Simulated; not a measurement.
Calculation for LaP: DFT, PBE, PAW with the program's default frozen-core files, scalar-relativistic. This run: cell and atoms relaxed.

The cell is entry 1538844 of the Crystallography Open Database, unrelaxed.

Command: `dft run input.yaml --threads 1 --pin off --max-ram 2048MiB --backend cpu --events-out ev --progress --plain --runs-dir out` It took 12 s on 1 thread of Arm Neoverse V2, on a shared host, peak memory 0.37 GiB.

```yaml
crystal:
  lattice:
    - [0.0, 3.0125, 3.0125]
    - [3.0125, 0.0, 3.0125]
    - [3.0125, 3.0125, 0.0]
  atoms:
    - { symbol: La, position: [0.0, 0.0, 0.0] }
    - { symbol: P, position: [0.5, 0.5, 0.5] }
kpoints:
  mp_grid: { grid: [12, 12, 12] }
scf:
  occupations: { method: fermi_dirac, width: 0.05 }
hamiltonian:
  xc: pbe
  pseudopotentials: { kind: paw }
output:
  forces: true
  stress: true
  write_density: true
  write_potential: true
  elf: true
  volumetric_format: npy
relax:
  f_tol: 0.005
  max_steps: 50
  cell: {}
```

Output:

```
Engine: dft
Pseudopotentials: kind: paw
Pseudopotential: La, paw, valence charge 11, recommended cutoff 420 eV (normal), La.paw
Pseudopotential: P, paw, valence charge 5, recommended cutoff 420 eV (normal), P.paw
Functional definition: PBE
  parameter kappa = 0.804
  parameter beta = 0.06672455060314922
  exchange = pbe_x(kappa = kappa, mu = beta*pi^2/3)
  correlation = pbe_c(beta = beta)
Crystal: 2 atoms, lattice volume = 54.678 Å³
Basis set: ecut = 420 eV, 1067 PW (Γ), exchange–correlation on 60×60×60 points (8 copies of the dense FFT grid, shifted against one another)
Bands: 12, of which v1, the nominal top of the filled ones, is band 8 counted from 1 (7 counted from 0)
Symmetry: 48 space group operations
Space group: Fm-3m (ITA 225), of the structure as read, at distance tolerance 3.8e-5 Å
k-points: 72 of 1728
Non-local potential: La, projectors of the file, l = 0: 3, l = 1: 2, l = 2: 2, l = 3: 3
Non-local potential: P, projectors of the file, l = 0: 2, l = 1: 2, l = 2: 2
PAW form: soft (Blöchl's): semilocal exchange-correlation on the pseudo side does not see the compensation charge
PAW one-centre angular grid: La, 590 points (default); XC on 64 Gauss nodes
PAW one-centre angular grid: P, 110 points (default); XC on 64 Gauss nodes
Initial density: superposition of atomic densities (neutral atoms: chi_scale 0, normalization atom), corrected by the library's trained network
Initial wavefunctions: pseudopotential atomic-orbital guess
Functional: x = pbe(κ = 0.804, μ = 0.2195149727645171), c = pbe(β = 0.06672455060314922)
SCF iter   1: F=—  HF=-7008.958919 eV  |F-HF|=—  |Δ(HF+E_count)|=         —  Δρ=1.01e-3  dr2=1.11e-3  ethr=1.77e-3  ⟨swp⟩=5.0  Hψ=4691  notcnv=0
preconditioner: auto → Kerker (q_TF=auto, 2.223 Å⁻¹)  [metal: Δε(μ)=0.077 eV  Ē_g=10.938 eV  σ=0.050 eV  W_gap=0.36  n_scr=14 (ndim 8)  ℏωp=18.8 eV  f_vac=0.000  D(μ)=0.14/eV (n_scr^D=0)]
SCF iter   2: F=—  HF=-7008.957874 eV  |F-HF|=—  |Δ(HF+E_count)|=   1.04e-3  Δρ=4.25e-4  dr2=1.40e-4  ethr=6.91e-6  ⟨swp⟩=2.1  Hψ=2315  notcnv=0
SCF iter   3: F=—  HF=-7008.957882 eV  |F-HF|=—  |Δ(HF+E_count)|=   7.21e-6  Δρ=1.13e-4  dr2=4.09e-6  ethr=8.73e-7  ⟨swp⟩=2.4  Hψ=1317  notcnv=0
SCF iter   4: F=—  HF=-7008.957880 eV  |F-HF|=—  |Δ(HF+E_count)|=   1.30e-6  Δρ=3.13e-5  dr2=3.11e-7  ethr=2.55e-8  ⟨swp⟩=2.2  Hψ=1426  notcnv=0
iter 5 did not close the SCF: its close was put off for the readings that it lacked (scf_convergence_deferred on its scf_iter line)
SCF iter   5: F=-7008.957881 eV  HF=-7008.957881 eV  |F-HF|=8.31e-9  |Δ(HF+E_count)|=   2.66e-7  Δρ=6.19e-6  dr2=1.35e-8  ethr=1.94e-9  ⟨swp⟩=2.7  Hψ=1448  notcnv=0
SCF iter   6: F=-7008.957881 eV  HF=-7008.957881 eV  |F-HF|=4.55e-11  |Δ(HF+E_count)|=   9.40e-9  Δρ=1.16e-6  dr2=9.46e-10  ethr=8.42e-11  ⟨swp⟩=6.0  Hψ=5010  notcnv=0
SCF 1 converged in 6 iterations: F = -7008.957881 eV  dr2 = 9.46e-10
  greatest PAW one-centre occupation: 0.972 electrons in one spin orbital (limit 2), on the La atom at site 0 (counted from 0), in its partial waves of l = 0
relax step   1: F+E_penalty+E_count = -7008.95788057 eV  Δ(F+E_penalty+E_count) = +0.000e0 eV  max|allowed force component| = 1.775e-30 eV/Å  Δτ_max = 0.0000 Å  P = +1.017 GPa  Ω = 54.678 Å³  (6 SCF iters, dr2 threshold 1.00e-7 eV, accepted)
Crystal: 2 atoms, lattice volume = 56.242 Å³
Initial density: handed on by an earlier stage of this run
Initial wavefunctions: those handed on with the density
iter 1 solved again at ethr=1.25e-6 eV; its pass at ethr=3.10e-3 eV (dr2=1.99e-4 eV) is discarded
SCF iter   1: F=—  HF=-7008.957597 eV  |F-HF|=—  |Δ(HF+E_count)|=         —  Δρ=6.34e-4  dr2=1.91e-4  ethr=1.25e-6  ⟨swp⟩=2.7  Hψ=9391  notcnv=0
preconditioner: auto → Kerker (q_TF=auto, 2.213 Å⁻¹)  [metal: Δε(μ)=0.080 eV  Ē_g=10.860 eV  σ=0.050 eV  W_gap=0.35  n_scr=14 (ndim 8)  ℏωp=18.5 eV  f_vac=0.000  D(μ)=0.13/eV (n_scr^D=0)]
SCF iter   2: F=—  HF=-7008.957567 eV  |F-HF|=—  |Δ(HF+E_count)|=   2.96e-5  Δρ=4.03e-4  dr2=8.83e-5  ethr=1.19e-6  ⟨swp⟩=1.0  Hψ=864  notcnv=0
SCF iter   3: F=—  HF=-7008.957566 eV  |F-HF|=—  |Δ(HF+E_count)|=   1.46e-6  Δρ=7.55e-5  dr2=5.68e-6  ethr=5.52e-7  ⟨swp⟩=2.0  Hψ=1147  notcnv=0
SCF iter   4: F=-7008.957567 eV  HF=-7008.957567 eV  |F-HF|=9.27e-8  |Δ(HF+E_count)|=   1.30e-6  Δρ=1.13e-5  dr2=9.01e-8  ethr=1.25e-9  ⟨swp⟩=8.0  Hψ=6303  notcnv=0
SCF 2 converged in 4 iterations: F = -7008.957567 eV  dr2 = 9.01e-8
relax step   2: F+E_penalty+E_count = -7008.95756728 eV  Δ(F+E_penalty+E_count) = +3.133e-4 eV  max|allowed force component| = 4.536e-30 eV/Å  Δτ_max = 0.0000 Å  P = -1.019 GPa  Ω = 56.242 Å³  energy of the carried Pulay correction = -7.609e-5 eV  (4 SCF iters, dr2 threshold 2.00e-7 eV, rejected (line search))
Crystal: 2 atoms, lattice volume = 55.448 Å³
iter 1 solved again at ethr=2.98e-7 eV; its pass at ethr=3.10e-3 eV (dr2=4.77e-5 eV) is discarded
SCF iter   1: F=—  HF=-7008.960223 eV  |F-HF|=—  |Δ(HF+E_count)|=         —  Δρ=3.12e-4  dr2=4.53e-5  ethr=2.98e-7  ⟨swp⟩=3.1  Hψ=9155  notcnv=0
preconditioner: auto → Kerker (q_TF=auto, 2.218 Å⁻¹)  [metal: Δε(μ)=0.054 eV  Ē_g=10.887 eV  σ=0.050 eV  W_gap=0.26  n_scr=14 (ndim 8)  ℏωp=18.7 eV  f_vac=0.000  D(μ)=0.14/eV (n_scr^D=0)]
SCF iter   2: F=—  HF=-7008.960211 eV  |F-HF|=—  |Δ(HF+E_count)|=   1.24e-5  Δρ=1.98e-4  dr2=2.08e-5  ethr=2.83e-7  ⟨swp⟩=1.0  Hψ=864  notcnv=0
SCF iter   3: F=—  HF=-7008.960209 eV  |F-HF|=—  |Δ(HF+E_count)|=   1.32e-6  Δρ=3.61e-5  dr2=1.27e-6  ethr=1.30e-7  ⟨swp⟩=2.0  Hψ=1147  notcnv=0
SCF iter   4: F=—  HF=-7008.960210 eV  |F-HF|=—  |Δ(HF+E_count)|=   4.42e-7  Δρ=6.12e-6  dr2=3.29e-8  ethr=7.97e-9  ⟨swp⟩=2.7  Hψ=1474  notcnv=0
SCF iter   5: F=—  HF=-7008.960210 eV  |F-HF|=—  |Δ(HF+E_count)|=   2.31e-8  Δρ=2.42e-6  dr2=2.73e-9  ethr=2.06e-10  ⟨swp⟩=2.1  Hψ=1164  notcnv=0
SCF iter   6: F=—  HF=-7008.960210 eV  |F-HF|=—  |Δ(HF+E_count)|=   3.92e-9  Δρ=6.69e-7  dr2=2.95e-10  ethr=1.71e-11  ⟨swp⟩=2.1  Hψ=1433  notcnv=0
SCF iter   7: F=-7008.960210 eV  HF=-7008.960210 eV  |F-HF|=9.09e-12  |Δ(HF+E_count)|=  3.57e-10  Δρ=1.87e-7  dr2=1.85e-11  ethr=1.00e-12  ⟨swp⟩=5.1  Hψ=4584  notcnv=0
SCF 3 converged in 7 iterations: F = -7008.960210 eV  dr2 = 1.85e-11
relax step   3: F+E_penalty+E_count = -7008.96020969 eV  Δ(F+E_penalty+E_count) = -2.329e-3 eV  max|allowed force component| = 1.068e-30 eV/Å  Δτ_max = 0.0000 Å  P = -0.021 GPa  Ω = 55.448 Å³  energy of the carried Pulay correction = -3.775e-5 eV  (7 SCF iters, accepted)
Initial wavefunctions: pseudopotential atomic-orbital guess (no wavefunctions were taken with the density)
iter 1 solved again at ethr=9.81e-8 eV; its pass at ethr=3.10e-3 eV (dr2=1.57e-5 eV) is discarded
SCF iter   1: F=—  HF=-7008.960255 eV  |F-HF|=—  |Δ(HF+E_count)|=         —  Δρ=6.19e-6  dr2=2.02e-9  ethr=9.81e-8  ⟨swp⟩=3.4  Hψ=7641  notcnv=0
eigensolver tolerance schedule: the retry pair's looser diagonalisation over-reported the residual by 7776.90 of it (diagonalisation noise at 0.33 of the residual, at the tolerance the schedule requests for it); recorded, not acted on — ethr = c·dr2/N_el stays at c = 1.0e-1
preconditioner: auto → Kerker (q_TF=auto, 2.218 Å⁻¹)  [metal: Δε(μ)=0.053 eV  Ē_g=10.887 eV  σ=0.050 eV  W_gap=0.25  n_scr=14 (ndim 8)  ℏωp=18.7 eV  f_vac=0.000  D(μ)=0.14/eV (n_scr^D=0)]
SCF iter   2: F=—  HF=-7008.960252 eV  |F-HF|=—  |Δ(HF+E_count)|=   3.83e-6  Δρ=3.39e-6  dr2=6.61e-10  ethr=1.26e-11  ⟨swp⟩=3.3  Hψ=1839  notcnv=0
SCF iter   3: F=-7008.960252 eV  HF=-7008.960252 eV  |F-HF|=6.37e-12  |Δ(HF+E_count)|=   8.94e-9  Δρ=2.17e-7  dr2=8.12e-12  ethr=1.00e-12  ⟨swp⟩=6.8  Hψ=5824  notcnv=0
SCF 4 converged in 3 iterations: F = -7008.960252 eV  dr2 = 8.12e-12
relax step   4: F+E_penalty+E_count = -7008.96025159 eV  Δ(F+E_penalty+E_count) = -4.190e-5 eV  max|allowed force component| = 2.350e-30 eV/Å  Δτ_max = 0.0000 Å  P = -0.019 GPa  Ω = 55.448 Å³  stress off target by 1.93e-2 GPa  SCF on the basis re-selected at this cell (its energy is not comparable with the rows above)  (3 SCF iters)
basis re-selected at this cell: Δ(F+E_penalty+E_count) = -4.190e-5 eV, ΔP = +0.002 GPa vs the last step (what re-selecting the basis moved, of the pressure what is left beyond the Pulay correction that the steps carried, after the strain that the cell walked since its last selection, with what the two solves' SCF thresholds leave and, on support functions, any second-order correction that the steps lacked; it is no measure of the basis error at this ecutwfc). This SCF's stress stands 1.93e-2 GPa from its target on what of the cell is left free (relax.cell.stress_tol is 5.00e-2 GPa) and its largest allowed force component is 2.35e-30 eV/Å (relax.f_tol is 5.00e-3 eV/Å): within both
SCF converged after 3 iterations
Free energy (F): -7008.960252 eV
Harris-Foulkes:  -7008.960252 eV  (|F-HF|=6.37e-12)
Internal energy: -7008.958978 eV  (E = F + TS)
E sigma→0 (E₀):  -7008.959615 eV
Entropy (-TS):   -0.001274 eV (-0.637 meV/atom)
Fermi energy:    8.859816 eV
--- Per-component energies (eV) ---
  E_band       = -40.380475
  E_kinetic    = 260.951774
  E_local      = -396.691037  (includes V_loc(G=0)·N_el)
  E_nonlocal   = 129.770685
  E_hartree    = 122.742902
  E_xc         = -200.901826
  E_vxc        = -208.341538  (∫ρ·V_xc dr)
  E_paw        = -5986.061715  (= ΣΔE_a)
  E_vpaw       = -71.556185  (= ΣTr[D̂ρ^β])
  E_aug_tail   = 0.000003  (compensation charges beyond the density's cutoff)
  E_ewald      = -938.769764
  E_smearing   = -0.001274  (= −TS)
  E_closure    = 0.000000  (closes the sum)
  Σ components = -7008.960252   (vs F -7008.960252, Δ=0.00e0)
--- Forces (eV/Å), atoms counted from 1 ---
  atom   1  La    -0.00000000     0.00000000    -0.00000000
  atom   2  P      0.00000000    -0.00000000     0.00000000
  max |Σ_I F_I| component: 4.24e-30 eV/Å
--- Stress (GPa, compression-positive) ---
       -0.019320      -0.000000       0.000000
       -0.000000      -0.019320      -0.000000
       -0.000000      -0.000000      -0.019320
  P = ⅓ Tr σ = -0.0193 GPa (-0.193 kbar)
--- Band table (eV; the first three rows and the last of 72) ---
  k-point 0: bands = ["-22.9875", "-6.5088", "-6.5088", "-6.5088", "-0.3227", "8.8993", "8.8993", "8.8993", "10.6140", "10.6140", "10.6140", "11.3851"]
  k-point 1: bands = ["-22.9845", "-6.5583", "-6.5121", "-6.5121", "-0.2312", "8.5702", "8.6917", "8.6917", "10.6047", "10.7075", "10.7075", "11.4884"]
  k-point 2: bands = ["-22.9763", "-6.6883", "-6.5211", "-6.5211", "0.0188", "7.8589", "8.2566", "8.2566", "10.6155", "10.9385", "10.9385", "11.6579"]
  k-point 71: bands = ["-22.9281", "-6.8417", "-6.8417", "-6.7475", "0.4382", "7.1682", "7.8326", "7.8326", "11.0018", "11.0018", "11.7076", "11.7076"]
--- Relaxed structure (3 steps of the walk, 2 accepted, 1 SCFs on fresh bases) ---
  F+E_penalty+E_count = -7008.96025159 eV   max|allowed force component| = 2.350e-30 eV/Å   (the final SCF, on the basis selected at the relaxed cell)
  cell:  # Å, volume = 55.4484 Å³
    - [6.114446439474708e-34, 3.026586373731244, 3.026586373731244]
    - [3.026586373731244, 6.114446439474708e-34, 3.026586373731244]
    - [3.026586373731244, 3.026586373731244, -3.057223219737354e-34]
  atoms:
    - { symbol: La, position: [5.526819020990645e-48, -5.526819020990645e-48, -5.981078118606315e-48] }
    - { symbol: P, position: [0.5, 0.5, 0.5] }
```

Next run, as changes to the input before:

```diff
   lattice:
-    - [0.0, 3.0125, 3.0125]
-    - [3.0125, 0.0, 3.0125]
-    - [3.0125, 3.0125, 0.0]
+    - [0.0, 3.0265863737, 3.0265863737]
+    - [3.0265863737, 0.0, 3.0265863737]
+    - [3.0265863737, 3.0265863737, 0.0]
   atoms:
   stress: true
-  write_density: true
-  write_potential: true
-  elf: true
-  volumetric_format: npy
-relax:
-  f_tol: 0.005
-  max_steps: 50
-  cell: {}
+  eigenvalues: true
+  populations: true
```

Results part of the output:

```
SCF 1 converged in 6 iterations: F = -7008.960252 eV  dr2 = 5.77e-10
  greatest PAW one-centre occupation: 0.972 electrons in one spin orbital (limit 2), on the La atom at site 0 (counted from 0), in its partial waves of l = 0
SCF converged after 6 iterations
Free energy (F): -7008.960252 eV
Harris-Foulkes:  -7008.960252 eV  (|F-HF|=1.33e-10)
Internal energy: -7008.958978 eV  (E = F + TS)
E sigma→0 (E₀):  -7008.959615 eV
Entropy (-TS):   -0.001274 eV (-0.637 meV/atom)
Fermi energy:    8.859816 eV
--- Per-component energies (eV) ---
  E_band       = -40.380351
  E_kinetic    = 260.951731
  E_local      = -396.690876  (includes V_loc(G=0)·N_el)
  E_nonlocal   = 129.770634
  E_hartree    = 122.742796
  E_xc         = -200.901828
  E_vxc        = -208.341542  (∫ρ·V_xc dr)
  E_paw        = -5986.061675  (= ΣΔE_a)
  E_vpaw       = -71.556161  (= ΣTr[D̂ρ^β])
  E_aug_tail   = 0.000003  (compensation charges beyond the density's cutoff)
  E_ewald      = -938.769764
  E_smearing   = -0.001274  (= −TS)
  E_closure    = 0.000000  (closes the sum)
  Σ components = -7008.960252   (vs F -7008.960252, Δ=0.00e0)
--- Forces (eV/Å), atoms counted from 1 ---
  atom   1  La    -0.00000000     0.00000000     0.00000000
  atom   2  P      0.00000000    -0.00000000    -0.00000000
  max |Σ_I F_I| component: 3.68e-30 eV/Å
--- Stress (GPa, compression-positive) ---
       -0.019319       0.000000      -0.000000
       -0.000000      -0.019319       0.000000
        0.000000      -0.000000      -0.019319
  P = ⅓ Tr σ = -0.0193 GPa (-0.193 kbar)
--- Band table (eV; the first three rows and the last of 72) ---
  k-point 0: bands = ["-22.9875", "-6.5088", "-6.5088", "-6.5088", "-0.3227", "8.8993", "8.8993", "8.8993", "10.6140", "10.6140", "10.6140", "11.3851"]
  k-point 1: bands = ["-22.9845", "-6.5583", "-6.5121", "-6.5121", "-0.2312", "8.5702", "8.6917", "8.6917", "10.6047", "10.7075", "10.7075", "11.4884"]
  k-point 2: bands = ["-22.9763", "-6.6883", "-6.5211", "-6.5211", "0.0188", "7.8589", "8.2566", "8.2566", "10.6155", "10.9385", "10.9385", "11.6579"]
  k-point 71: bands = ["-22.9281", "-6.8417", "-6.8417", "-6.7475", "0.4382", "7.1682", "7.8326", "7.8326", "11.0018", "11.0018", "11.7076", "11.7076"]
--- Löwdin populations: 2 sites ---
  site symbol       q [e]
     0     La     10.5691
     1      P      5.4020
  spilling = 0.001803 (of n_electrons = 16.000000)
```

Spin–orbit coupling is left out, which matters for the heavy atoms.
